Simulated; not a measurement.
# Gradients around a point defect in Si3N4 with Ti replacing Si

Defect: Ti replacing Si, neutral cell, 42 atoms; a supercell of Si3N4 (space group P6_3/m) built from a COD entry, with the ions relaxed around the defect (PBE).

```
CELL_PARAMETERS angstrom
7.61700 0.00000 0.00000
-3.80850 6.59652 0.00000
0.00000 0.00000 8.74020
ATOMIC_POSITIONS crystal
Ti 0.16367 0.75502 0.08333
Si 0.17367 0.76895 0.42129
Si 0.17367 0.76895 0.74538
Si 0.40609 0.17401 0.25152
Si 0.40726 0.17575 0.58333
Si 0.40609 0.17401 0.91514
Si 0.23552 0.40323 0.08333
Si 0.23265 0.40769 0.41732
Si 0.23265 0.40769 0.74934
Si 0.82787 0.23474 0.25072
Si 0.82671 0.23396 0.58333
Si 0.82787 0.23474 0.91594
Si 0.60514 0.82822 0.08333
Si 0.59299 0.82802 0.41687
Si 0.59299 0.82802 0.74980
Si 0.76215 0.59003 0.25416
Si 0.76580 0.59485 0.58333
Si 0.76215 0.59003 0.91251
N 0.35013 0.66183 0.08333
N 0.33283 0.66834 0.41731
N 0.33283 0.66834 0.74936
N 0.66540 0.33145 0.25131
N 0.66749 0.33507 0.58333
N 0.66540 0.33145 0.91535
N 0.33359 0.03825 0.08333
N 0.33158 0.03038 0.41778
N 0.33158 0.03038 0.74889
N 0.29793 0.32713 0.25173
N 0.29941 0.32998 0.58333
N 0.29793 0.32713 0.91493
N 0.97380 0.31014 0.08333
N 0.97099 0.30125 0.41730
N 0.97099 0.30125 0.74937
N 0.67602 0.97217 0.24982
N 0.67068 0.97211 0.58333
N 0.67602 0.97217 0.91685
N 0.71279 0.67406 0.08333
N 0.69120 0.66647 0.41811
N 0.69120 0.66647 0.74856
N 0.01879 0.69145 0.26675
N 0.02767 0.70343 0.58333
N 0.01879 0.69145 0.89991
```

Atoms are numbered from 1 in the order listed; like atoms form one site, named after its first atom.

The defect sits at fractional position (0.1637, 0.7550, 0.0833).

Method: Kohn–Sham DFT, PBE, plane waves and PAW (field gradients read without the response of the frozen cores, which leaves them typically 4 to 6 % off), scalar-relativistic, 420 eV cutoff, Γ-centred 4×4×3 k-points, Fermi–Dirac smearing 0.01 eV.

V_zz is the principal component of the electric field gradient with the largest magnitude, η = (V_xx − V_yy)/V_zz and C_Q = eQV_zz/h.

Moments used: Q(47Ti) = 302.0 mb; Q(14N) = 20.44 mb. A dash for C_Q marks nuclei without such a moment.

Question: List the sites by distance from the defect with their parameters.

Answer: The run is not spin-polarised.

```tsv
site	atoms alike	distance (Å)	V_zz (10²¹ V/m²)	η	C_Q (MHz)
Ti	1	0.00	3.61	0.80	26.3
N40	2	1.87	2.80	0.41	1.39
N19	1	1.88	2.93	0.65	1.45
N25	1	1.88	2.94	0.55	1.45
N31	1	2.95	-4.63	0.06	-2.29
Si2	2	2.96	1.11	0.52	–
Si11	1	5.59	0.89	0.26	–
N29	1	5.83	-5.25	0.04	-2.59
```

The nearest sites are listed, then the nearest (where missing) and the farthest of each element: 8 of 28 sites, with |V_zz| up to 5.30 on the others.

In the pure host the sites of N and Si aren't cubic and carry a gradient already, which isn't given here, so their values aren't the defect's effect alone.

The impurity has 4 N at 1.87–1.88 Å; also 1 N at 2.95 Å.

The defect repeats with the cell of 42 atoms, so it feels its images. Si11 and N29 lie about as near to a second image as to the first, so V_zz and η there (zeros too) aren't those beside a lone defect. The relaxation keeps the site symmetry m of the start, so the impurity can move only within its mirror plane; a start off the site could end lower. The cell keeps the host's lattice, and with the defect in it the PBE pressure is 8 GPa.

The relaxation (6 steps) took 1.9 min of wall time (7.1 min of CPU time) and 2.3 GiB at its peak, on 4 threads of Intel Xeon 6975P-C (Granite Rapids) (x86_64; 16 cores open to the job, memory cap 8.0 GiB, no GPU), a shared host with a load of 0.6 a core.
